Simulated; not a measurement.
## Collinear states of InCo3N

All numbers below come from DFT PBE, scalar-relativistic, plane waves, PAW.

```
In Co N
1.0
     3.82710    0.00000    0.00000
     0.00000    3.82710    0.00000
     0.00000    0.00000    3.82710
In Co N
1 3 1
Direct
  0.00000 0.00000 0.00000
  0.50000 0.50000 0.00000
  0.50000 0.00000 0.50000
  0.00000 0.50000 0.50000
  0.50000 0.50000 0.50000
```

* plane-wave cutoff: 420 eV
* Γ-centred k-mesh: 10×10×10
* occupation rule: Gaussian smearing, 0.1 eV
* list of starting moments (μB, in atom order): 0 3 3 3 0
* check for lower electronic states after the SCF: off

Each order was relaxed in cell and atoms. A propagation vector, in units of the reciprocal vectors, doubles the cell, which takes an equally dense mesh. Site moments are spin moments in atom-centred spheres that scale with the neighbour distance. The states are those that the runs reached from these starts; a lower one can exist.

Task: Starts tried: no spin; ferromagnetic; antiferromagnetic, doubled cell, propagation vector (0, 0, 1/2). Which state comes out lowest, and what are the moments?

Result: The lowest state is ferromagnetic, reached from the start “ferromagnetic”, with site moments (μB) Co +0.92 (×3), N +0.11.

```csv
start,ends,energy above lowest (meV/atom),site moments (μB),gap on mesh (eV),volume (Å³/atom)
no spin,non-magnetic,42.4,none over 0.05,metal,11.24
ferromagnetic,ferromagnetic,0.00,"Co +0.92 (×3), N +0.11",metal,11.40
"antiferromagnetic, doubled cell, propagation vector (0, 0, 1/2)",antiferromagnetic,28.0,"Co +0.73, Co +0.72 (×2), Co -0.73, Co -0.72 (×2)",metal,11.35
```

Cost: 3 runs of about 8.6 core-minutes in all, on Intel Xeon Platinum 8581C (Emerald Rapids) (shared hosts).